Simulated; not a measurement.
**Na2Te, relaxed**

The start is Na2Te, a crystal from a database, its volume scaled a little. Where does it settle when we relax cell and atoms, and what is it like there?

Computed, not measured: unnamed code, DFT, r2SCAN, no spin polarisation, plane waves, PAW.

## Step 1: The cell

The structure is cubic, space group Fm-3m (No. 225). The conventional cell has a = 7.332 Å, b = 7.332 Å, c = 7.332 Å, α = 90.00°, β = 90.00°, γ = 90.00°. Around Na (site symmetry -43m) lie 4 Te at 3.17 Å. Te (site symmetry m-3m) is surrounded by 8 Na at 3.17 Å.

The coordinates stand in the input below.

The first density is read from a saved solution for the starting cell.

## Step 2: Relaxing

Contents of input.yaml:

```yaml
crystal:
  lattice:
    - [0.0, 3.66589893, 3.66589893]
    - [3.66589893, 0.0, 3.66589893]
    - [3.66589893, 3.66589893, 0.0]
  atoms:
    - { symbol: Na, position: [0.25, 0.25, 0.25] }
    - { symbol: Na, position: [0.75, 0.75, 0.75] }
    - { symbol: Te, position: [0.0, 0.0, 0.0] }
  symmetry: { tolerance: 0.0003 }
kpoints:
  mp_grid: { grid: [6, 6, 6], shift: [0, 0, 0] }
magnetization:
  spin_polarized: false
scf:
  occupations: { method: fermi_dirac, width: 0.0179 }
  lower_state_search: "off"
hamiltonian:
  pseudopotentials: { kind: paw }
  xc: r2scan
basis:
  ecutwfc: 500
  fft_grid_basis: typed
relax:
  max_steps: 40
  cell: { p_target: 0.0 }
  f_tol: 0.03
output:
  forces: true
  stress: true
  eigenvalues: true
  bader: true
  populations: true
  elf: true
  write_potential: true
  volumetric_format: npy
  dos:
    e_range: [-12, 8]
    de: 0.05
    projected: { site_lists: { Na: [Na], Te: [Te] } }
  write_density: true
checkpoint:
  read: saved_state
```

Launch:

```bash
$ dft run input.yaml --threads 2 --pin off --max-ram 3584MiB --backend cpu --events-out ev --progress --plain --runs-dir out
```

Before running it: what results should come out? Wanted: moves; energy gained; largest move; cell; volume; pressure at the end; gap; Bader charges.

**Answer**, as computed:

```
                                      quantity                                                                      value
                                         moves                                                                          2
                                 energy gained                                                               1.0 meV/atom
                                  largest move                                                                     0.00 Å
          space group (0.01 Å), before / after                                                              Fm-3m / Fm-3m
                                          cell  a = 5.146 Å, b = 5.146 Å, c = 5.146 Å, α = 60.00°, β = 60.00°, γ = 60.00°
                                        volume                                                     32.13 Å³/atom (-2.2 %)
                           pressure at the end                                                                   0.00 GPa
formation energy (elements from separate runs)                                                              -1.13 eV/atom
                                    gap (mesh)                                                            2.67 eV, direct
                                 Bader charges                                                       Na +0.83, Te -1.65 e
```

In words: The volume shrank by 2.2 %, and the atoms end where they began within the cell; the energy fell by 1.0 meV per atom. With 48 symmetry operations imposed, the end may be a saddle point towards distortions that break them. There is a gap of 2.67 eV, direct at the points sampled; within 0.7 eV of the edges the states project mainly on Te p (97 %) below and Na s (65 %) and Te s (24 %) above. Spin-orbit coupling is left out, and with elements this heavy it can move the gap by tenths of an eV. At the density minimum between Na and Te (3.15 Å) the ELF is 0.04 and the density 0.08 e/Å³, a closed-shell (ionic or weak) contact. By Bader's partition Na gives up most (+0.83 e) and Te takes most (-1.65 e).

The gaps are Kohn-Sham values of a semilocal functional, not quasiparticle or optical gaps. Such gaps usually fall short of the measured ones; spin-orbit coupling, left out here, narrows gaps with Te, so the two errors partly cancel.

The run behind this (3 atoms in its input) took 20 s of wall time on 2 threads of Arm Neoverse V2. The host was shared, and the program was a development build.
